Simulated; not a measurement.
A plane-wave DFT run (scalar-relativistic PAW potentials unless the input names others): input and command.

```yaml
crystal:
  lattice:
    - [0.0, 2.02398, 2.02398]
    - [2.02398, 0.0, 2.02398]
    - [2.02398, 2.02398, 0.0]
  atoms:
    - { symbol: Al, position: [0.0, 0.0, 0.0] }
basis:
  ecutwfc: 500
  ecutrho_ratio: 2
kpoints:
  mp_grid: { grid: [22, 22, 22] }
hamiltonian:
  xc: r2scan
scf:
  occupations: { method: gaussian, width: 0.15 }
  max_iter: 75
output:
  forces: true
  eigenvalues: true
  stress: true
```

```bash
dft run input.yaml --threads 1 --pin off --max-ram 2560MiB --backend cpu --events-out ev --progress --plain --runs-dir out
```

Abridged log:
```
Warning: basis.ecutrho_ratio = 2 (ecutrho = 1000 eV) is below the records' recommended 2000 eV
settings of this run that can trade accuracy for cost: basis.ecutrho_ratio < 4. Do not mix this run's numbers with those of runs without the same settings; the input reference describes each key
Pseudopotentials: kind: paw
Pseudopotential: Al, paw, valence charge 3, recommended cutoff 500 eV (meta_gga)
Functional definition: r2SCAN
Crystal: 1 atom, lattice volume = 16.582 Å³
Basis set: ecut = 500 eV, 411 PW (Γ), exchange–correlation on 72×72×72 points (64 copies of the dense FFT grid, shifted against one another)
Bands: 6, of which v1, the nominal top of the filled ones, is band 2 counted from 1 (1 counted from 0)
Symmetry: 48 space group operations
Space group: Fm-3m (ITA 225), of the structure as read, at distance tolerance 2.6e-5 Å
k-points: 328 of 10648
Initial density: superposition of atomic densities (neutral atoms: chi_scale 0, normalization atom), corrected by the library's trained network
Initial wavefunctions: pseudopotential atomic-orbital guess
Functional: x = r2scan, c = r2scan; τ floored in thin density (d = 2e-4 eV/Å³)
SCF iter   1: F=—  HF=-540.398467 eV  |F-HF|=—  |Δ(HF+E_count)|=         —  Δρ=3.43e-3  dr2=2.22e-3  dr2_τ=4.18e-3  ethr=1.77e-3  ⟨swp⟩=4.7  Hψ=16828  notcnv=0
SCF iter   2: F=—  HF=-540.406434 eV  |F-HF|=—  |Δ(HF+E_count)|=   7.97e-3  Δρ=2.31e-3  dr2=1.00e-3  dr2_τ=2.18e-7  ethr=7.41e-5  ⟨swp⟩=2.0  Hψ=5292  notcnv=0  defer=68
SCF iter   3: F=—  HF=-540.406380 eV  |F-HF|=—  |Δ(HF+E_count)|=   5.41e-5  Δρ=1.04e-3  dr2=1.90e-4  dr2_τ=7.00e-7  ethr=3.33e-5  ⟨swp⟩=1.0  Hψ=1819  notcnv=0  defer=68
SCF iter   4: F=—  HF=-540.406376 eV  |F-HF|=—  |Δ(HF+E_count)|=   4.34e-6  Δρ=3.33e-4  dr2=1.88e-5  dr2_τ=1.23e-8  ethr=6.35e-6  ⟨swp⟩=1.0  Hψ=1819  notcnv=0  defer=68
SCF iter   5: F=—  HF=-540.406376 eV  |F-HF|=—  |Δ(HF+E_count)|=   2.64e-7  Δρ=6.08e-5  dr2=6.15e-7  dr2_τ=2.37e-10  ethr=6.27e-7  ⟨swp⟩=1.0  Hψ=1819  notcnv=0  defer=68
SCF iter   6: F=-540.406376 eV  HF=-540.406376 eV  |F-HF|=1.43e-9  |Δ(HF+E_count)|=   4.99e-8  Δρ=7.99e-6  dr2=1.09e-8  dr2_τ=6.75e-12  ethr=3.33e-9  ⟨swp⟩=5.7  Hψ=9988  notcnv=0
SCF 1 converged in 6 iterations: F = -540.406376 eV  dr2 = 1.09e-8
SCF converged after 6 iterations
Free energy (F): -540.406376 eV
Harris-Foulkes:  -540.406376 eV  (|F-HF|=1.43e-9)
Internal energy: -540.402482 eV  (E = F + TS)
E sigma→0 (E₀):  -540.404429 eV
Entropy (-TS):   -0.003894 eV (-3.894 meV/atom)
Fermi energy:    7.910455 eV
--- Forces (eV/Å), atoms counted from 1 ---
  atom   1  Al     0.00000000     0.00000000     0.00000000
--- Stress (GPa, compression-positive) ---
       -3.430328       0.000000       0.000000
        0.000000      -3.430328       0.000000
        0.000000       0.000000      -3.430328
  P = ⅓ Tr σ = -3.4303 GPa (-34.303 kbar)
settings of this run that can trade accuracy for cost: basis.ecutrho_ratio < 4. Do not mix this run's numbers with those of runs without the same settings; the input reference describes each key
```

One setting here is unusual or wrong in general: a density cutoff too low for products of the waves, which reach up to 4 times the waves' cutoff (basis.ecutrho_ratio: not typed → 2). For this cell it did little harm to the result: the run converged in 6 SCF iterations (reference: 6) with an energy at zero smearing 0.19 meV/atom above the reference's, pressure -3.43 GPa, largest force 0.000 eV/Å, no gap on the mesh. A reference run from the same start on usual settings converged with pressure -3.42 GPa, largest force 0.000 eV/Å, no gap on the mesh.

It took 7.6 s on 1 thread of AMD EPYC 7R43 64-Core Processor (Zen 3) (shared host), peak memory 0.4 GiB.